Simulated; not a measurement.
# Nb2O5: symmetry broken, then relaxed

This session takes Nb2O5 and sets out to disturb the structure and relax it again.

Computed with an electronic-structure code (DFT PBEsol, scalar-relativistic, plane waves, PAW, unless a step's input says otherwise).

## 1. The structure to begin with

Symmetry: C2/m, No. 12, monoclinic system. Conventional cell: a = 12.868 Å, b = 3.820 Å, c = 3.958 Å, α = 90.00°, β = 90.66°, γ = 90.00°. Nb (site symmetry m) is surrounded by 6 O at 1.78 to 2.19 Å. Around O (site symmetry m) lie 2 Nb at 1.78 to 2.17 Å. O (site symmetry 2/m) is surrounded by 2 Nb at 1.90 Å. O (site symmetry m) has 3 Nb at 1.99 to 2.19 Å in its first shell of neighbours.

Structure file:

```cif
data_structure
_symmetry_space_group_name_H-M 'C2/m'
_symmetry_Int_Tables_number 12
_cell_length_a 12.8682
_cell_length_b 3.8204
_cell_length_c 3.9583
_cell_angle_alpha 90.000
_cell_angle_beta 90.661
_cell_angle_gamma 90.000
_cell_volume 194.59
loop_
_atom_site_label
_atom_site_type_symbol
_atom_site_symmetry_multiplicity
_atom_site_Wyckoff_symbol
_atom_site_fract_x
_atom_site_fract_y
_atom_site_fract_z
_atom_site_occupancy
Nb1 Nb 4 i 0.35338 0.50000 0.93762 1
O1 O 4 i 0.35114 0.50000 0.48675 1
O2 O 2 a 0.00000 0.00000 0.00000 1
O3 O 4 i 0.18485 0.50000 0.00376 1
```

It goes back to an entry of the Materials Project, which need not be the stable form.

It is the result of an earlier relaxation at this level (volume 13.90 Å³/atom; gap on the mesh: 2.17 eV).

## 2. The reference: the undisturbed cell on the scan's mesh

File input.yaml:

```yaml
crystal:
  lattice:
    - [6.4340886046, -1.9102044679, 0.0101819133]
    - [6.4340886046, 1.9102044679, 0.0101819133]
    - [-0.0519054324, 0.0, 3.9579913988]
  atoms:
    - { symbol: Nb, position: [0.8533779805, 0.8533779805, 0.9376219941] }
    - { symbol: Nb, position: [0.1466220195, 0.1466220195, 0.0623780059] }
    - { symbol: O, position: [0.851142377, 0.851142377, 0.4867474186] }
    - { symbol: O, position: [0.148857623, 0.148857623, 0.5132525814] }
    - { symbol: O, position: [0.0, 0.0, 0.0] }
    - { symbol: O, position: [0.6848451587, 0.6848451587, 0.0037574698] }
    - { symbol: O, position: [0.3151548413, 0.3151548413, 0.9962425302] }
basis:
  ecutwfc: 420
kpoints:
  mp_grid: { grid: [6, 6, 6] }
hamiltonian:
  xc: pbesol
scf:
  occupations: { method: gaussian, width: 0.05 }
output:
  forces: true
  stress: true
  eigenvalues: true
```

Command:

```
> dft run input.yaml --threads 2 --pin off --max-ram 5120MiB --backend cpu --events-out ev --progress --plain --runs-dir out
```

Output (excerpt; [...] marks lines left out):

```text
Warning: RAYON_NUM_THREADS=2 ignored (pool sized by the plan → 2); use --threads N
[...]
Pseudopotentials: kind: paw
Pseudopotential: Nb, paw, valence charge 13, recommended cutoff 420 eV (normal), Nb.paw
Pseudopotential: O, paw, valence charge 6, recommended cutoff 420 eV (normal), O.paw
Functional definition: PBEsol
[...]
Crystal: 7 atoms, lattice volume = 97.293 Å³
Basis set: ecut = 420 eV, 1913 PW (Γ), exchange–correlation on 90×90×54 points (8 copies of the dense FFT grid, shifted against one another)
Bands: 35, of which v1, the nominal top of the filled ones, is band 28 counted from 1 (27 counted from 0)
Symmetry: 4 space group operations
Space group: C2/m (ITA 12), of the structure as read, at distance tolerance 4.6e-5 Å
k-points: 68 of 216
[...]
SCF iter   1: F=—  HF=-11801.273561 eV  |F-HF|=—  |Δ(HF+E_count)|=         —  Δρ=1.80e-2  dr2=2.76e-1  ethr=1.77e-3  ⟨swp⟩=6.2  Hψ=9862  notcnv=0
[...]
SCF iter   9: F=-11801.217022 eV  HF=-11801.217022 eV  |F-HF|=7.04e-8  |Δ(HF+E_count)|=   2.85e-7  Δρ=6.12e-6  dr2=5.13e-8  ethr=1.79e-10  ⟨swp⟩=6.2  Hψ=8221  notcnv=0
[...]
SCF converged after 9 iterations
Free energy (F): -11801.217022 eV
[...]
E sigma→0 (E₀):  -11801.217022 eV
Fermi energy:    7.448914 eV
[...]
--- Forces (eV/Å), atoms counted from 1 ---
  atom   1  Nb     0.00245554    -0.00000000    -0.00172003
  atom   2  Nb    -0.00245554     0.00000000     0.00172003
  atom   3  O     -0.00170397     0.00000000     0.00243222
  atom   4  O      0.00170397    -0.00000000    -0.00243222
  atom   5  O      0.00000000     0.00000000     0.00000000
  atom   6  O     -0.00066937     0.00000000     0.00081234
  atom   7  O      0.00066937    -0.00000000    -0.00081234
[...]
--- Stress (GPa, compression-positive) ---
       -0.001538       0.000000       0.001403
        0.000000      -0.003695      -0.000000
        0.001403      -0.000000      -0.015439
  P = ⅓ Tr σ = -0.0069 GPa (-0.069 kbar)
--- Band table (eV; the first three rows and the last of 68) ---
[...]
```

Wall time 2.1 s (2 threads of AMD EPYC 9R45 (Zen 5), shared host); peak memory 0.52 GiB.

The reference gives a free energy of -11801.2170 eV, pressure -0.01 GPa, largest force 0.003 eV/Å and gap on the mesh 2.17 eV.

## 3. Breaking the symmetry

All atoms moved at random, sigma 0.4 Å a component. Displacements in the unstrained cell, with the mean shift removed:

| atom | ux (Å) | uy (Å) | uz (Å) |
| --- | --- | --- | --- |
| Nb1 | -0.162 | -0.280 | -0.351 |
| Nb2 | -0.023 | 0.508 | -0.009 |
| O3 | -0.046 | 0.135 | 0.435 |
| O4 | -0.271 | -0.070 | 0.104 |
| O5 | 0.512 | 0.373 | 0.076 |
| O6 | -0.046 | -0.460 | -0.236 |
| O7 | 0.036 | -0.206 | -0.019 |

## 4. The disturbed cell, one point

File input.yaml:

```yaml
crystal:
  lattice:
    - [6.4340886046, -1.9102044679, 0.0101819133]
    - [6.4340886046, 1.9102044679, 0.0101819133]
    - [-0.0519054324, 0.0, 3.9579913988]
  atoms:
    - { symbol: Nb, position: [0.9136673901, 0.7672407108, 0.8490792433] }
    - { symbol: Nb, position: [0.0118211101, 0.2778293859, 0.0600345917] }
    - { symbol: O, position: [0.8127472177, 0.8832666421, 0.5967595345] }
    - { symbol: O, position: [0.1462624158, 0.1095418648, 0.5395702039] }
    - { symbol: O, position: [-0.0576733801, 0.1373683942, 0.0190247178] }
    - { symbol: O, position: [0.8013876871, 0.5606914056, -0.0558327143] }
    - { symbol: O, position: [0.3717875594, 0.2640615966, 0.991364423] }
basis:
  ecutwfc: 420
kpoints:
  mp_grid: { grid: [6, 6, 6] }
hamiltonian:
  xc: pbesol
scf:
  occupations: { method: gaussian, width: 0.05 }
output:
  forces: true
  stress: true
  eigenvalues: true
```

Command:

```
> dft run input.yaml --threads 2 --pin off --max-ram 5120MiB --backend cpu --events-out ev --progress --plain --runs-dir out
```

Output (excerpt; [...] marks lines left out):

```text
Warning: RAYON_NUM_THREADS=2 ignored (pool sized by the plan → 2); use --threads N
[...]
Pseudopotentials: kind: paw
Pseudopotential: Nb, paw, valence charge 13, recommended cutoff 420 eV (normal), Nb.paw
Pseudopotential: O, paw, valence charge 6, recommended cutoff 420 eV (normal), O.paw
Functional definition: PBEsol
[...]
Crystal: 7 atoms, lattice volume = 97.293 Å³
Basis set: ecut = 420 eV, 1913 PW (Γ), exchange–correlation on 90×90×54 points (8 copies of the dense FFT grid, shifted against one another)
Bands: 35, of which v1, the nominal top of the filled ones, is band 28 counted from 1 (27 counted from 0)
Symmetry: 1 space group operations
Space group: P1 (ITA 1), of the structure as read, at distance tolerance 4.6e-5 Å
k-points: 112 of 216 (time reversal used)
[...]
SCF iter  12: F=-11733.002641 eV  HF=-11733.002641 eV  |F-HF|=6.67e-8  |Δ(HF+E_count)|=   1.51e-6  Δρ=6.35e-6  dr2=5.28e-8  ethr=1.79e-10  ⟨swp⟩=8.9  Hψ=19845  notcnv=0
[...]
SCF converged after 12 iterations
Free energy (F): -11733.002641 eV
[...]
E sigma→0 (E₀):  -11733.002388 eV
Entropy (-TS):   -0.000505 eV (-0.072 meV/atom)
Fermi energy:    8.592924 eV
[...]
--- Forces (eV/Å), atoms counted from 1 ---
  atom   1  Nb   -14.08843927   -58.38427027   158.81763225
  atom   2  Nb    -8.39740094  -110.15324290    59.08116899
  atom   3  O     17.84495585    62.64124443  -159.96952184
  atom   4  O      1.82141815    -0.76142727     0.60531677
  atom   5  O    -47.98324118    -1.62954462    -6.84144118
  atom   6  O     50.80006117   111.22174256   -52.20786093
  atom   7  O      0.00247656    -2.93455431     0.51474360
[...]
--- Stress (GPa, compression-positive) ---
      151.007595     104.012982     -59.605778
      104.012984     226.647925    -189.701259
      -59.605778    -189.701258     317.220160
  P = ⅓ Tr σ = 231.6252 GPa (2316.252 kbar)
--- Band table (eV; the first three rows and the last of 112) ---
[...]
```

It took 8.7 s on 2 threads of AMD EPYC 9R45 (Zen 5), shared host; peak memory 0.59 GiB.

## 5. Relaxation of the disturbed structure

input.yaml: that of step 4 with these lines changed.

```diff
@@ -25 +25,6 @@
   eigenvalues: true
+relax:
+  adjacent_minimum: "off"
+  f_tol: 0.01
+  max_steps: 80
+  cell: { stress_tol: 0.1 }
```

Command:

```
> dft run input.yaml --threads 2 --pin off --max-ram 5120MiB --backend cpu --events-out ev --progress --plain --runs-dir out
```

Output:

```text
Warning: RAYON_NUM_THREADS=2 ignored (pool sized by the plan → 2); use --threads N
Engine: dft, x86_64-unknown-linux-gnu
Pseudopotentials: kind: paw
Pseudopotential: Nb, paw, valence charge 13, recommended cutoff 420 eV (normal), Nb.paw
Pseudopotential: O, paw, valence charge 6, recommended cutoff 420 eV (normal), O.paw
Functional definition: PBEsol
  exchange = pbesol_x
  correlation = pbesol_c
Crystal: 7 atoms, lattice volume = 97.293 Å³
Basis set: ecut = 420 eV, 1913 PW (Γ), exchange–correlation on 90×90×54 points (8 copies of the dense FFT grid, shifted against one another)
Bands: 35, of which v1, the nominal top of the filled ones, is band 28 counted from 1 (27 counted from 0)
Symmetry: 1 space group operations
Space group: P1 (ITA 1), of the structure as read, at distance tolerance 4.6e-5 Å
k-points: 112 of 216 (time reversal used)
Non-local potential: Nb, projectors of the file, l = 0: 3, l = 1: 2, l = 2: 2, l = 3: 1
Non-local potential: O, projectors of the file, l = 0: 2, l = 1: 2, l = 2: 1
PAW form: soft (Blöchl's): semilocal exchange-correlation on the pseudo side does not see the compensation charge
PAW frozen core: Nb, regenerated for the run's functional, and the local potential with it (the file was generated under x = pbe(κ = 0.804, μ = 0.2195149727645171), c = pbe(β = 0.06672455060314922))
PAW frozen core: O, regenerated for the run's functional, and the local potential with it (the file was generated under x = pbe(κ = 0.804, μ = 0.2195149727645171), c = pbe(β = 0.06672455060314922))
PAW one-centre angular grid: Nb, 590 points (default); XC on 64 Gauss nodes
PAW one-centre angular grid: O, 110 points (default); XC on 64 Gauss nodes
Initial density: superposition of atomic densities (neutral atoms: chi_scale 0, normalization atom), corrected by the library's trained network
Initial wavefunctions: pseudopotential atomic-orbital guess
Functional: x = pbesol(κ = 0.804, μ = 0.12345679012345678), c = pbesol(β = 0.046)
SCF iter   1: F=—  HF=-11736.713204 eV  |F-HF|=—  |Δ(HF+E_count)|=         —  Δρ=1.22e-1  dr2=1.51e1  ethr=1.77e-3  ⟨swp⟩=6.0  Hψ=20187  notcnv=0  defer=74
preconditioner: auto → LDOS  [metal: Δε(μ)=0.010 eV  Ē_g=12.943 eV  σ=0.050 eV  W_gap=0.11  n_scr=26 (ndim 8)  ℏωp=23.8 eV  f_vac=0.220  D(μ)=1.40/eV (n_scr^D=4)  β→1.0]
SCF iter   2: F=—  HF=-11737.373764 eV  |F-HF|=—  |Δ(HF+E_count)|=   6.61e-1  Δρ=1.33e-1  dr2=1.48e1  ethr=1.77e-3  ⟨swp⟩=4.1  Hψ=13204  notcnv=0  defer=175
preconditioner: auto → Resta (q_TF=auto, 2.488 Å⁻¹)  ε∞=4.5  [insulator: Δε(μ)=1.064 eV  Ē_g=12.695 eV  σ=0.050 eV  W_gap=1.00  n_scr=26 (ndim 8)  ℏωp=23.8 eV  f_vac=0.188  D(μ)=0.00/eV (n_scr^D=0)  ε∞_Penn≈4.5  β→0.5]
SCF iter   3: F=—  HF=-11733.049412 eV  |F-HF|=—  |Δ(HF+E_count)|=    4.32e0  Δρ=2.63e-2  dr2=9.09e-1  ethr=1.77e-3  ⟨swp⟩=3.1  Hψ=11082  notcnv=0  defer=223
SCF iter   4: F=—  HF=-11732.998779 eV  |F-HF|=—  |Δ(HF+E_count)|=   5.06e-2  Δρ=1.93e-2  dr2=5.22e-1  ethr=1.62e-3  ⟨swp⟩=2.0  Hψ=5371  notcnv=0  defer=237
SCF iter   5: F=—  HF=-11732.992565 eV  |F-HF|=—  |Δ(HF+E_count)|=   6.21e-3  Δρ=8.54e-3  dr2=7.60e-2  ethr=9.31e-4  ⟨swp⟩=2.1  Hψ=4634  notcnv=0  defer=237
SCF iter   6: F=—  HF=-11732.996032 eV  |F-HF|=—  |Δ(HF+E_count)|=   3.47e-3  Δρ=3.70e-3  dr2=1.87e-2  ethr=1.36e-4  ⟨swp⟩=2.4  Hψ=6264  notcnv=0  defer=228
SCF iter   7: F=—  HF=-11733.001154 eV  |F-HF|=—  |Δ(HF+E_count)|=   5.12e-3  Δρ=1.57e-3  dr2=2.98e-3  ethr=3.34e-5  ⟨swp⟩=2.2  Hψ=5477  notcnv=0  defer=228
SCF iter   8: F=—  HF=-11733.002342 eV  |F-HF|=—  |Δ(HF+E_count)|=   1.19e-3  Δρ=6.02e-4  dr2=4.03e-4  ethr=5.32e-6  ⟨swp⟩=2.0  Hψ=5640  notcnv=0  defer=228
SCF iter   9: F=—  HF=-11733.002488 eV  |F-HF|=—  |Δ(HF+E_count)|=   1.46e-4  Δρ=2.48e-4  dr2=8.36e-5  ethr=7.19e-7  ⟨swp⟩=2.0  Hψ=5373  notcnv=0  defer=228
SCF iter  10: F=—  HF=-11733.002621 eV  |F-HF|=—  |Δ(HF+E_count)|=   1.33e-4  Δρ=9.23e-5  dr2=8.67e-6  ethr=1.49e-7  ⟨swp⟩=2.0  Hψ=5105  notcnv=0  defer=228
SCF iter  11: F=—  HF=-11733.002639 eV  |F-HF|=—  |Δ(HF+E_count)|=   1.81e-5  Δρ=2.57e-5  dr2=7.05e-7  ethr=1.55e-8  ⟨swp⟩=2.0  Hψ=5730  notcnv=0  defer=228
SCF iter  12: F=—  HF=-11733.002641 eV  |F-HF|=—  |Δ(HF+E_count)|=   1.49e-6  Δρ=1.67e-5  dr2=2.46e-7  ethr=1.26e-9  ⟨swp⟩=2.0  Hψ=6619  notcnv=0  defer=228
SCF iter  13: F=-11733.002641 eV  HF=-11733.002641 eV  |F-HF|=2.62e-8  |Δ(HF+E_count)|=   4.56e-8  Δρ=5.31e-6  dr2=2.65e-8  ethr=1.79e-10  ⟨swp⟩=11.8  Hψ=17789  notcnv=0
SCF 1 converged in 13 iterations: F = -11733.002641 eV  dr2 = 2.65e-8
relax step   1: F+E_penalty+E_count = -11733.00264086 eV  Δ(F+E_penalty+E_count) = +0.000e0 eV  max|allowed force component| = 1.600e2 eV/Å  Δτ_max = 0.0000 Å  P = +231.625 GPa  Ω = 97.293 Å³  (13 SCF iters, dr2 threshold 1.00e-7 eV, accepted)
[... from here on, the SCF cycles and remarks between the steps are left out ...]
relax step   2: F+E_penalty+E_count = -11787.75689368 eV  Δ(F+E_penalty+E_count) = -5.475e1 eV  max|allowed force component| = 2.744e1 eV/Å  Δτ_max = 0.1948 Å  P = +58.583 GPa  Ω = 100.398 Å³  energy of the carried Pulay correction = -1.762e-2 eV  (11 SCF iters, dr2 threshold 7.00e-7 eV, accepted)
relax step   3: F+E_penalty+E_count = -11794.32854426 eV  Δ(F+E_penalty+E_count) = -6.572e0 eV  max|allowed force component| = 1.727e1 eV/Å  Δτ_max = 0.1488 Å  P = +28.300 GPa  Ω = 103.289 Å³  energy of the carried Pulay correction = -3.354e-2 eV  (10 SCF iters, dr2 threshold 7.00e-7 eV, accepted)
relax step   4: F+E_penalty+E_count = -11799.16862750 eV  Δ(F+E_penalty+E_count) = -4.840e0 eV  max|allowed force component| = 6.114e0 eV/Å  Δτ_max = 0.1911 Å  P = -0.417 GPa  Ω = 104.834 Å³  energy of the carried Pulay correction = -4.186e-2 eV  (11 SCF iters, dr2 threshold 7.00e-7 eV, accepted)
relax step   5: F+E_penalty+E_count = -11800.45851726 eV  Δ(F+E_penalty+E_count) = -1.290e0 eV  max|allowed force component| = 2.772e0 eV/Å  Δτ_max = 0.1173 Å  P = -4.039 GPa  Ω = 101.357 Å³  energy of the carried Pulay correction = -2.296e-2 eV  (11 SCF iters, dr2 threshold 7.00e-7 eV, accepted)
relax step   6: F+E_penalty+E_count = -11801.07074694 eV  Δ(F+E_penalty+E_count) = -6.122e-1 eV  max|allowed force component| = 7.073e-1 eV/Å  Δτ_max = 0.2000 Å  P = +0.210 GPa  Ω = 97.003 Å³  energy of the carried Pulay correction = +1.676e-3 eV  (9 SCF iters, dr2 threshold 7.00e-7 eV, accepted)
relax step   7: F+E_penalty+E_count = -11801.19051679 eV  Δ(F+E_penalty+E_count) = -1.198e-1 eV  max|allowed force component| = 5.609e-1 eV/Å  Δτ_max = 0.1755 Å  P = +2.151 GPa  Ω = 97.015 Å³  energy of the carried Pulay correction = +1.604e-3 eV  (9 SCF iters, dr2 threshold 7.00e-7 eV, accepted)
relax step   8: F+E_penalty+E_count = -11801.20171682 eV  Δ(F+E_penalty+E_count) = -1.120e-2 eV  max|allowed force component| = 3.026e-1 eV/Å  Δτ_max = 0.0813 Å  P = -1.361 GPa  Ω = 97.804 Å³  energy of the carried Pulay correction = -2.937e-3 eV  (8 SCF iters, dr2 threshold 7.00e-7 eV, accepted)
relax step   9: F+E_penalty+E_count = -11801.21574397 eV  Δ(F+E_penalty+E_count) = -1.403e-2 eV  max|allowed force component| = 3.687e-2 eV/Å  Δτ_max = 0.0384 Å  P = -0.027 GPa  Ω = 97.494 Å³  energy of the carried Pulay correction = -1.160e-3 eV  (7 SCF iters, dr2 threshold 7.00e-7 eV, accepted)
relax step  10: F+E_penalty+E_count = -11801.21617905 eV  Δ(F+E_penalty+E_count) = -4.351e-4 eV  max|allowed force component| = 4.253e-3 eV/Å  Δτ_max = 0.0054 Å  P = -0.011 GPa  Ω = 97.462 Å³  energy of the carried Pulay correction = -9.769e-4 eV  (6 SCF iters, dr2 threshold 1.74e-7 eV, accepted)
relax step  11: F+E_penalty+E_count = -11801.21685961 eV  Δ(F+E_penalty+E_count) = -6.806e-4 eV  max|allowed force component| = 4.214e-3 eV/Å  Δτ_max = 0.0000 Å  P = -0.285 GPa  Ω = 97.462 Å³  stress off target by 2.99e-1 GPa  SCF on the basis re-selected at this cell (its energy is not comparable with the rows above)  (7 SCF iters)
relax step  12: F+E_penalty+E_count = -11801.21769292 eV  Δ(F+E_penalty+E_count) = -8.333e-4 eV  max|allowed force component| = 2.054e-2 eV/Å  Δτ_max = 0.0016 Å  P = +0.043 GPa  Ω = 97.286 Å³  energy of the carried Pulay correction = +6.998e-4 eV  (5 SCF iters, dr2 threshold 2.23e-7 eV, accepted)
relax step  13: F+E_penalty+E_count = -11801.21767269 eV  Δ(F+E_penalty+E_count) = +2.023e-5 eV  max|allowed force component| = 5.405e-3 eV/Å  Δτ_max = 0.0009 Å  P = -0.003 GPa  Ω = 97.297 Å³  energy of the carried Pulay correction = +6.601e-4 eV  (6 SCF iters, dr2 threshold 2.64e-8 eV, accepted)
relax step  14: F+E_penalty+E_count = -11801.21702473 eV  Δ(F+E_penalty+E_count) = +6.480e-4 eV  max|allowed force component| = 5.389e-3 eV/Å  Δτ_max = 0.0000 Å  P = -0.015 GPa  Ω = 97.297 Å³  stress off target by 2.46e-2 GPa  SCF on the basis re-selected at this cell (its energy is not comparable with the rows above)  (6 SCF iters)
basis re-selected at this cell: Δ(F+E_penalty+E_count) = +6.480e-4 eV, ΔP = -0.012 GPa vs the last step (what re-selecting the basis moved, of the pressure what is left beyond the Pulay correction that the steps carried, after the strain that the cell walked since its last selection, with what the two solves' SCF thresholds leave and, on support functions, any second-order correction that the steps lacked; it is no measure of the basis error at this ecutwfc). This SCF's stress stands 2.46e-2 GPa from its target on what of the cell is left free (relax.cell.stress_tol is 1.00e-1 GPa) and its largest allowed force component is 5.39e-3 eV/Å (relax.f_tol is 1.00e-2 eV/Å): within both
SCF converged after 6 iterations
Free energy (F): -11801.217025 eV
Harris-Foulkes:  -11801.217025 eV  (|F-HF|=8.73e-11)
Internal energy: -11801.217025 eV  (E = F + TS)
E sigma→0 (E₀):  -11801.217025 eV
Fermi energy:    7.448739 eV
--- Per-component energies (eV) ---
  E_band       = -480.647833
  E_kinetic    = 1659.769271
  E_local      = -4715.470037  (includes V_loc(G=0)·N_el)
  E_nonlocal   = 474.360946
  E_hartree    = 1691.154340
  E_xc         = -711.117895
  E_vxc        = -889.357132  (∫ρ·V_xc dr)
  E_paw        = -6794.095747  (= ΣΔE_a)
  E_vpaw       = -392.271522  (= ΣTr[D̂ρ^β])
  E_aug_tail   = 0.012213  (compensation charges beyond the density's cutoff)
  E_ewald      = -3406.383974
  E_core_change = 0.553857  (= ΣΔE_core)
  E_smearing   = -0.000000  (= −TS)
  E_closure    = 0.000000  (closes the sum)
  Σ components = -11801.217025   (vs F -11801.217025, Δ=0.00e0)
--- Forces (eV/Å), atoms counted from 1 ---
  atom   1  Nb    -0.00517643     0.00006598    -0.00167207
  atom   2  Nb     0.00538926     0.00014444     0.00172880
  atom   3  O      0.00115216     0.00002203     0.00250565
  atom   4  O     -0.00111731     0.00004938    -0.00240465
  atom   5  O     -0.00031516    -0.00016960    -0.00013328
  atom   6  O      0.00070962     0.00012613    -0.00001798
  atom   7  O     -0.00064217    -0.00023800    -0.00000644
  max |Σ_I F_I| component: 3.71e-7 eV/Å
--- Stress (GPa, compression-positive) ---
        0.002636      -0.000690      -0.005659
       -0.000690      -0.024548       0.000134
       -0.005659       0.000134      -0.023351
  P = ⅓ Tr σ = -0.0151 GPa (-0.151 kbar)
--- Band table (eV; the first three rows and the last of 112) ---
  k-point 0: bands = ["-48.2414", "-48.2159", "-24.7055", "-24.4809", "-24.4630", "-24.4393", "-24.3594", "-24.3477", "-11.4186", "-10.8271", "-10.1013", "-10.0119", "-10.0109", "1.6722", "1.7614", "1.9191", "3.4114", "3.4922", "4.0188", "4.2760", "4.4180", "4.6085", "4.8703", "4.9191", "5.1856", "5.3629", "5.4190", "5.6738", "8.7970", "9.0746", "9.4030", "10.7152", "10.8697", "11.6238", "11.8338"]
[... 3 lines left out ...]
--- Relaxed structure (12 steps of the walk, 12 accepted, 2 SCFs on fresh bases) ---
  F+E_penalty+E_count = -11801.21702473 eV   max|allowed force component| = 5.389e-3 eV/Å   (the final SCF, on the basis selected at the relaxed cell)
  cell:  # Å, volume = 97.2968 Å³
    - [6.433966562481124, -1.9103245358462384, 0.010726519157907245]
    - [6.433967238449109, 1.9103267985680021, 0.010723869686122581]
    - [-0.05157022021933439, -2.754069818824794e-6, 3.957975119155165]
  atoms:
    - { symbol: Nb, position: [0.853384630433415, 0.8533886623837948, 0.9376253130077561] }
    - { symbol: Nb, position: [0.1466184969020508, 0.14660610731382487, 0.06237276063475763] }
    - { symbol: O, position: [0.8510962732156133, 0.8510859274237781, 0.4867463383170566] }
    - { symbol: O, position: [0.1489261861037787, 0.14889250370553744, 0.5132521703434472] }
    - { symbol: O, position: [-2.9379682949437228e-5, 3.0195221527916214e-5, 4.6822259543488105e-6] }
    - { symbol: O, position: [0.684829511987468, 0.6848174162656563, 0.003802098705881391] }
    - { symbol: O, position: [0.3151742811406231, 0.3151791876858805, 0.9961966366651471] }
```

Run time: 100 s. Hardware: 2 threads of AMD EPYC 9R45 (Zen 5), shared host; peak memory 0.64 GiB.

Relaxation path:

| step | E - E(step 1) (eV/cell) | largest force component (eV/Å) | pressure (GPa) | volume (Å³) |
| --- | --- | --- | --- | --- |
| 1 | 0.0000 | 159.9695 | 231.62 | 97.29 |
| 2 | -54.7543 | 27.4365 | 58.58 | 100.40 |
| 3 | -61.3259 | 17.2744 | 28.30 | 103.29 |
| 4 | -66.1660 | 6.1141 | -0.42 | 104.83 |
| 5 | -67.4559 | 2.7718 | -4.04 | 101.36 |
| 6 | -68.0681 | 0.7073 | 0.21 | 97.00 |
| 7 | -68.1879 | 0.5609 | 2.15 | 97.02 |
| 8 | -68.1991 | 0.3026 | -1.36 | 97.80 |
| 9 | -68.2131 | 0.0369 | -0.03 | 97.49 |
| 10 | -68.2135 | 0.0043 | -0.01 | 97.46 |
| 11 | -68.2142 | 0.0042 | -0.29 | 97.46 |
| 12 | -68.2151 | 0.0205 | 0.04 | 97.29 |
| 13 | -68.2150 | 0.0054 | 0.00 | 97.30 |
| 14 | -68.2144 | 0.0054 | -0.02 | 97.30 |

Step 1 is the start. Steps 11, 14 each repeat the geometry before them on a plane-wave basis chosen anew, so the energy can jump there without any move.

|  | before | after | change |
| --- | --- | --- | --- |
| a (Å) | 6.712 | 6.712 | 0.0 % |
| b (Å) | 6.712 | 6.712 | 0.0 % |
| c (Å) | 3.958 | 3.958 | 0.0 % |
| volume (Å³/atom) | 13.90 | 13.90 | 0.0 % |
| shortest distance (Å) | 1.087 | 1.785 | +64.2 % |
| space group (0.01 Å) | P1 | C2/m | changed |

## 6. What came out

| quantity | value |
| --- | --- |
| cost of the disturbance | 9744.9 meV/atom |
| end of the relaxation, from the reference | -0.0 meV/atom |
| final space group | C2/m (tolerance 0.05 Å; reference C2/m) |
| volume change | +0.00 % |

What this shows: It comes back to the reference (within 1.5 meV/atom), so the structure resists this disturbance. Where forces pass 15 eV/Å atoms stand far too close, the PAW spheres overlap strongly and those numbers are rough.
